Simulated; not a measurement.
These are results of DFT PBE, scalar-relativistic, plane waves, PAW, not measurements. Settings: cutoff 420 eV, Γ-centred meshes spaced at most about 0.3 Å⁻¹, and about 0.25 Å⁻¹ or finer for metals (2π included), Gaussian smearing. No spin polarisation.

These are static total energies at zero pressure.

Task: Which of these relaxed structures of TiB is the lowest in energy?
1. Space group P4/mmm (No. 123), tetragonal, a = 2.573 Å, c = 3.215 Å. Around Ti lie 8 B at 2.43 Å and 4 Ti at 2.57 Å; B has 8 Ti at 2.43 Å and 4 B at 2.57 Å.
2. Space group P6/mmm (No. 191), hexagonal, a = 3.005 Å, c = 5.892 Å. Around Ti lie 6 B at 2.32 Å and 1 Ti at 2.80 Å; B is surrounded by 3 B at 1.73 Å and 6 Ti at 2.32 Å.
3. Space group Cmcm (No. 63), orthorhombic, a = 3.284 Å, b = 8.488 Å, c = 3.054 Å. Ti is surrounded by 6 B at 2.36–2.37 Å, 1 B at 2.53 Å and 6 Ti at 2.88 Å; B is surrounded by 2 B at 1.82 Å, 6 Ti at 2.36–2.37 Å and 1 Ti at 2.53 Å.

Result: 3. The next of these, cell 2, lies 149 meV/atom higher. Forms: cell 3 CrB type, Cmcm; cell 2 P6/mmm; cell 1 CuAu (L1_0) type, P4/mmm. Counting B atoms around Ti (those within 1.25 times the shortest such distance or 1.15 times the sum of covalent radii, 1.27 where that leaves under three): cell 3 has Ti 7; cell 2 has Ti 6; cell 1 has Ti 8. Cell 3 holds B–B chains (shortest 1.82 Å); cell 2 holds B–B nets (shortest 1.73 Å) (bonds between like non-metal atoms; other contacts aren't counted). All come from invented guesses. The lowest form computed isn't among them: it has the FeB type, space group Pnma (No. 62), 10.7 Å³/atom, is reached from a cell as deposited in COD and lies 5 meV/atom below the best shown.

Cells relaxed within their symmetry can be saddle points. Some candidate types were left out of the draw beforehand, so a known form may be missing.
